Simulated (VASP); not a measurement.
Write the native input for VASP 6.6.1 that does the following.

- Task: relaxation of cell and atoms
- Functional: PBE
- Potentials or basis: VASP PAW PBE potentials, release 64 (Zr_sv, H)
- Cutoff: 520 eV
- k mesh: 11 × 11 × 7
- Occupations: gaussian, width 0.1 eV
- Spin: no spin polarisation
- Further INCAR settings: ALGO = Normal; EDIFF = 1e-07; IBRION = 2; POTIM = 0.3; EDIFFG = -0.005; NSW = 60; ISIF = 3

The structure of ZrH lies in POSCAR:

```
ZrH                                     
1.0
    3.2409406039      0.0000000000      0.0000000000
    0.0000000000      3.2409406039      0.0000000000
    0.0000000000      0.0000000000      4.9966955676
  Zr              H             
     2     2
Direct
     1.0000000000000000    0.5000000000000000    0.0000000000000000
     0.5000000000000000    0.0000000000000000    0.5000000000000000
     0.0000000000000000    0.0000000000000000    0.7500000000000000
     0.0000000000000000    1.0000000000000000    0.2500000000000000
```

One way to write it, as run:

INCAR

```
SYSTEM = ZrH
PREC = Accurate ; ENCUT = 520
EDIFF = 1E-7 ; ISMEAR = 0
SIGMA = 0.1 ; LREAL = .False.
LASPH = .True. ; NELM = 120
ALGO = Normal ; ISIF = 3
LWAVE = .False. ; LCHARG = .False.
GGA = PE ; IBRION = 2
NSW = 60 ; EDIFFG = -0.005
POTIM = 0.3
```

KPOINTS

```
regular mesh
0
Gamma
  11 11 7
  0 0 0
```

Potentials or basis: VASP PAW PBE potentials, release 64 (Zr_sv, H).

Run with:

```console
$ cat potpaw_PBE.64/Zr_sv/POTCAR potpaw_PBE.64/H/POTCAR > POTCAR
$ mpirun -np 1 vasp_std > vasp.out
```

Results of the run:

| Item | Value |
| --- | --- |
| Pressure after relaxing | 0.0 GPa |
| Band gap on the k mesh | none (metal or under the smearing width) |

Caveat: the relaxation stopped at its first step, so nothing moved.

It took 52 s on 1 thread of Intel(R) Xeon(R) Platinum 8488C (Sapphire Rapids), with other jobs on the host, peak memory 0.2 GiB.
